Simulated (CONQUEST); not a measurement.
# SrC2 (I4/mmm) in CONQUEST: reference runs

How does SrC2 come out in PBEsol? The cell is run as given and disturbed.

Program: CONQUEST 1.3. These are calculated values, not measurements. Logs are shortened: lines on timing, memory, paths and dates and some standing lists are left out, and cuts for length are marked.

## Step 1: The structure

The structure is tetragonal, space group I4/mmm (No. 139). The conventional cell has a = 4.114 Å, b = 4.114 Å, c = 6.766 Å, α = 90.00°, β = 90.00°, γ = 90.00°. Around Sr (site symmetry 4/mmm) lie 10 C at 2.79 to 2.97 Å. C (site symmetry 4mm) has 1 C at 1.19 Å as nearest neighbours.

## Step 2: Single point, PBEsol

Conquest_input

```
IO.Title SrC2
IO.Coordinates coords.dat
IO.FractionalAtomicCoords T
IO.Iprint 2
IO.Iprint_init 1
General.NumberOfSpecies 2
General.PseudopotentialType hamann
AtomMove.TypeOfRun static
AtomMove.FullStress T
Grid.GridCutoff 120
DM.SolutionMethod diagon
Diag.MPMesh T
Diag.GammaCentred T
Diag.MPMeshX 7
Diag.MPMeshY 7
Diag.MPMeshZ 4
Diag.kT 0.00183747
minE.SCTolerance 1e-6
SC.MaxIters 100
IO.AtomChargeOutput T
IO.DumpChargeDensity T
IO.DumpESPot T
%block ChemicalSpeciesLabel
1 87.620 Sr
2 12.010 C
%endblock
```

coords.dat

```
    7.7749001945     0.0000000000     0.0000000000
    0.0000000000     7.7749001945     0.0000000000
    0.0000000000     0.0000000000    12.7858869592
6
  0.0000000000   0.0000000000   0.0000000000 1 T T T
  0.5000000000   0.5000000000   0.5000000000 1 T T T
  0.0000000000   0.0000000000   0.5880000000 2 T T T
  0.5000000000   0.5000000000   0.0880000000 2 T T T
  0.0000000000   0.0000000000   0.4120000000 2 T T T
  0.5000000000   0.5000000000   0.9120000000 2 T T T
```

Potentials or basis: PseudoDojo NC PBEsol, DZP, grid cutoff 120 Ha.

Command:

```sh
OMP_NUM_THREADS=1 Conquest
```

Output:

```text
Simulation cell dimensions:     7.7749 a0 x     7.7749 a0 x    12.7859 a0

      Atomic coordinates (a0)
         Atom         X         Y         Z  Species
            1    0.0000    0.0000    0.0000        1
            2    3.8875    3.8875    6.3929        1
            3    0.0000    0.0000    7.5181        2
            4    3.8875    3.8875    1.1252        2
            5    0.0000    0.0000    5.2678        2
            6    3.8875    3.8875   11.6607        2

         Monkhorst-Pack mesh:   7 x   7 x   4 gamma-centred
        This calculation includes non-local pseudopotentials,
         with a maximum core radius of     10.09830799

    Job title: SrC2
    Job to be run: static calculation

[... 5 lines left out ...]
      Using Fermi-Dirac smearing

    Integration grid size:     40 x   40 x   64

    Integration grid spacing:  0.194 a0 x 0.194 a0 x 0.200 a0

    Number of species:  2
    --------------------------------------------------------
    |   #  mass (au)  Charge (e)  SF Rad (a0)  NSF  Label  |
    --------------------------------------------------------
    |   1     87.620      10.000       10.389   14  Sr     |
    |   2     12.010       4.000        6.593   13  C      |
    --------------------------------------------------------
          SCF tolerance:                 0.00000100
          SCF iterations:               100

    LibXC version:  6. 2. 2
    Using the GGA functional Perdew, Burke & Ernzerhof SOL
    Using the GGA functional Perdew, Burke & Ernzerhof SOL

           radial cut-off to be used is taken to be max PAO cut-off radius for this species:   10.098308

           greatest ang. mom. for making density from PAOs:  2

           radial cut-off to be used is taken to be max PAO cut-off radius for this species:    6.247137

           greatest ang. mom. for making density from PAOs:  2
    Minimum blocs/proc is     1600. Maximum blocs/proc is     1600
    set_atom_dens: In set_atomic_density, electrons :      36.000000000000
 matrix_size & matrix_size_padH =           80          80

    Screened ion int: energy:     -61.930533382336 Ha

    new_SC_potl: Starting.  Tolerance:  0.10000E-05

    PulayMixSC: Starting Pulay mixing, A_up =  0.500 A_dn =  0.500
    PulayMixSC: Spin non-polarised calculation.
          Harris-Foulkes Energy            :       -92.543908247316466 Ha
          (TS=0 as O(N) or entropic contribution is negligible)
          DFT Total Energy                 :       -92.081058904912069 Ha
          Total number of electrons        :        36.000000000001478
    PulayMixSC: Pulay iteration     1 residual:              0.79511E-02
          Harris-Foulkes Energy            :       -92.333096644783637 Ha
          (TS=0 as O(N) or entropic contribution is negligible)
          DFT Total Energy                 :       -92.318119051398028 Ha
          Total number of electrons        :        36.000031404589706
    PulayMixSC: Pulay iteration     2 residual:              0.25352E-02
          Harris-Foulkes Energy            :       -92.326322455547768 Ha
          (TS=0 as O(N) or entropic contribution is negligible)
          DFT Total Energy                 :       -92.325333571475440 Ha
          Total number of electrons        :        36.000052875223396
    PulayMixSC: Pulay iteration     3 residual:              0.11042E-02
          Harris-Foulkes Energy            :       -92.325648998563324 Ha
          (TS=0 as O(N) or entropic contribution is negligible)
          DFT Total Energy                 :       -92.325544698304753 Ha
          Total number of electrons        :        36.000074388600538
    PulayMixSC: Pulay iteration     4 residual:              0.13674E-03
          Harris-Foulkes Energy            :       -92.325613706359576 Ha
          (TS=0 as O(N) or entropic contribution is negligible)
          DFT Total Energy                 :       -92.325595910688321 Ha
          Total number of electrons        :        36.000075368989989
    PulayMixSC: Pulay iteration     5 residual:              0.42164E-04
          Harris-Foulkes Energy            :       -92.325606830498458 Ha
          (TS=0 as O(N) or entropic contribution is negligible)
          DFT Total Energy                 :       -92.325606813968022 Ha
          Total number of electrons        :        36.000075721161444
    PulayMixSC: Pulay iteration     6 residual:              0.50031E-05
          Harris-Foulkes Energy            :       -92.325606849078952 Ha
          (TS=0 as O(N) or entropic contribution is negligible)
          DFT Total Energy                 :       -92.325606846859245 Ha
          Total number of electrons        :        36.000075852465507
    PulayMixSC: Pulay iteration     7 residual:              0.61870E-06
    PulayMixSC: Reached SCF tolerance of  0.61870E-06 after      7 iterations
      | Number of electrons      =        36.000076
      |* band energy as 2Tr[K.H] =       -25.483983279391197 Ha
      |  screened ion-ion energy =       -61.930533382335874 Ha
      |  Ha correction           =        -1.420392086406329 Ha
      |  XC correction           =        -3.490678559123983 Ha
      |* Harris-Foulkes energy   =       -92.325606849078952 Ha
      |* DFT total energy        =       -92.325606846859245 Ha
      |  estimated accuracy      =        -0.000000002219707 Ha

    force: Forces on atoms (Ha/a0)
    force:  Atom   X              Y              Z
    force:     1   0.0000000000   0.0000000000   0.0000000000
    force:     2   0.0000000000  -0.0000000000  -0.0000000000
    force:     3  -0.0000000000   0.0000000000   0.1891261674
    force:     4   0.0000000000   0.0000000000   0.1891261674
    force:     5   0.0000000000   0.0000000000  -0.1891261674
    force:     6   0.0000000000   0.0000000000  -0.1891261674

    force: Maximum force :        0.18912617(Ha/a0) on atom         4 in z direction
    force: Force Residual:        0.15442087 Ha/a0
    force: Total stress:          1.98825816     0.00000000     0.00000000 GPa
                             0.00000000     1.98825816     0.00000000
                             0.00000000     0.00000000   -29.88941777
    force: Average pressure:      8.63763381 GPa

    force: Finished force
    get_E_and_F: Change in energy during last step of electronic optimisation: -0.18580E-07

    BIBLIOGRAPHY: Please consider citing the following references in the conquest.bib file

    CONQUEST:         Bowler2002pt, Miyazaki2004, Nakata2020
    Basis:            Bowler2019
    DM:               Bowler:2006xr
    Pseudopotentials: Hamann2013, Bowler2019
    XC references from LibXC:
```

It took 1.8 min on 1 thread of Intel Xeon 6975P-C (Granite Rapids), shared host; peak memory 1 GiB.

Results:

| Property | Result |
| --- | --- |
| Free energy | -2512.3077 eV |
| Pressure | 8.6 GPa |
| Largest force | 9.725 eV/Å |
| Band gap on the k mesh | 1.83 eV |
| Mulliken charges | Sr +0.90; C -0.45 e |

Forces in eV/Å, atoms in the order of the input:
```
Sr   0.000  0.000  0.000
Sr   0.000  0.000  0.000
C    0.000  0.000  9.725
C    0.000  0.000  9.725
C    0.000  0.000 -9.725
C    0.000  0.000 -9.725
```

Stress tensor (GPa, compression positive):
```
-1.99  0.00  0.00
 0.00 -1.99  0.00
 0.00  0.00 29.89
```

Caveat: Mulliken charges move with the basis; the box holds several primitive cells, so bands are folded and the points are those of the box's own zone; an odd mesh through Γ misses points on the zone boundary, where band edges often lie; the basis of atomic orbitals isn't converged, which shifts pressures, moduli and gaps; forces of over 1 eV/Å show positions far from the minimum, so gaps and moduli don't describe the material at rest.

## Step 3: Single point, PBEsol (atoms moved at random, drawn with an rms of 0.05 Å)

Edit Conquest_input of step 2 so:

```diff
@@ -20,4 +20,2 @@
 IO.AtomChargeOutput T
-IO.DumpChargeDensity T
-IO.DumpESPot T
 %block ChemicalSpeciesLabel
```

coords.dat

```
    7.7749001945     0.0000000000     0.0000000000
    0.0000000000     7.7749001945     0.0000000000
    0.0000000000     0.0000000000    12.7858869592
6
  0.4947790000   0.5036430000   0.4968030000 1 T T T
  0.9947790000   0.0036430000   0.9968030000 1 T T T
  0.0054915000   0.0109425000   0.5891245000 2 T T T
  0.5054915000   0.5109425000   0.0891245000 2 T T T
  0.0075360000   0.0110450000   0.4155130000 2 T T T
  0.5075360000   0.5110450000   0.9155130000 2 T T T
```

Potentials or basis: PseudoDojo NC PBEsol, DZP, grid cutoff 120 Ha.

Command:

```sh
OMP_NUM_THREADS=1 Conquest
```

Run time: 2.2 min. Hardware: 1 thread of Intel Xeon 6975P-C (Granite Rapids), shared host; peak memory 1 GiB.

It converged, with:

```yaml
Free_energy: -2511.9459 eV
Pressure: 10.9 GPa
Largest_force: 12.036 eV/Å
Band_gap_on_the_k_mesh: 1.89 eV
Mulliken_charges: Sr +0.90; C -0.44, -0.46 e
```

Forces on the atoms (eV/Å):
```
Sr    0.117   0.071   0.123
Sr    0.117   0.071   0.123
C    -0.131  -0.039  11.891
C    -0.131  -0.039  11.891
C     0.016  -0.034 -12.036
C     0.016  -0.034 -12.036
```

Stress tensor (GPa, compression positive):
```
-1.99  0.09 -0.35
 0.09 -1.99 -0.04
-0.35 -0.04 36.65
```

Levels at points of the mesh, in eV from the valence-band top:
| k point | band 16 | band 17 | band 18 | band 19 | band 20 | band 21 |
| --- | --- | --- | --- | --- | --- | --- |
| (0.00, 0.00, 0.00) | -1.16 | -1.15 | -0.01 | 3.25 | 3.81 | 3.81 |
| (0.00, 0.00, 0.50) | -1.36 | -0.26 | -0.26 | 3.77 | 3.77 | 5.31 |

Caveat: Mulliken charges move with the basis; the box holds several primitive cells, so bands are folded and the points are those of the box's own zone; an odd mesh through Γ misses points on the zone boundary, where band edges often lie; the basis of atomic orbitals isn't converged, which shifts pressures, moduli and gaps.
